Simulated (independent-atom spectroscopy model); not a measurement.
# Core-loss edges of P₃Ru

Material: P₃Ru, density 5.277 g/cm³ (from a DFT-relaxed cell). Calculated core-loss signals from Born partial cross sections, each subshell integrated from its own tabulated edge; fine structure, white lines and giant resonances are missing. The tabulated P 2p energy lies about 5 eV above that of elemental phosphorus, near the values of phosphates. Listed are K, p, d and f edges from 35 to 3200 eV; where a pair is split by more than 0.35 of the window only the lower edge is given, and overlap of windows is ignored.

Conditions: 300 keV beam, collection semi-angle 20 mrad, window 50 eV.

```csv
edge (eV),assignment,relative intensity,cross section (b)
43,"Ru N2,3",64.2,70800
135,"P L2,3",100.0,36800
280,"Ru M4,5",5.9,6510
462,Ru M3,0.85,943
2146,P K,0.092,33.8
2838,Ru L3,0.031,33.9
```

Q: How do the shares of the listed intensity compare with the atomic fractions?

A: P: 58.5 % of the intensity, 75.0 % of the atoms; Ru: 41.5 % of the intensity, 25.0 % of the atoms. Partial cross sections fall steeply with edge energy.
